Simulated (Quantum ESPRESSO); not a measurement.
SnAs under changes of volume

One of the cells (22.918 Å³/atom); the others are scaled copies at fixed shape and fractional positions:

```xyz
2
Lattice="0.0000 2.8405 2.8405 2.8405 0.0000 2.8405 2.8405 2.8405 0.0000" Properties=species:S:1:pos:R:3 pbc="T T T"
Sn    0.0000    0.0000    0.0000
As    2.8405    2.8405    2.8405
```

```yaml
Program: Quantum ESPRESSO 7.5
Functional: LDA
Potentials_or_basis: PseudoDojo 0.4.1 SR LDA standard
Cutoff: 1088 eV
Density_cutoff: 4354 eV
k_mesh: 8 × 8 × 8
Occupations: fermi-dirac, width 0.05 eV
Spin: no spin polarisation
```

```tsv
volume (Å³/atom)	energy over the lowest point (meV/atom)	pressure (GPa)
21.543	?	?
22.002	7.06	2.8
22.460	1.21	1.1
22.918	0.00	-0.5
23.377	2.95	-1.9
23.835	9.70	-3.1
24.294	19.91	-4.2
```

Problem. What does the run at 21.543 Å³/atom give?

Solution. Energy over the lowest point 18.19 meV/atom; pressure 4.8 GPa.

Worked out: A Birch-Murnaghan fit of order 3 (a polynomial in V^(-2/3)) to the other rows has its minimum at 22.82 Å³/atom with B0 = V·E''(V) = 74 GPa and B' = 3.9. It gives 18.02 meV/atom at 21.543 Å³/atom, against the run's 18.19, and -dE/dV = 4.8 GPa, against 4.8.

Energies are extrapolated to zero smearing.

Time and hardware: 7 timed runs behind this (LDA single point; inputs of 2 atoms) needed 33 to 38 s of wall time each (median 36 s), on one thread of Intel Xeon Platinum 8488C (Sapphire Rapids). Launch command: `OMP_NUM_THREADS=1 pw.x -in pw.in > pw.out`. The hosts were shared, so the times are rough.
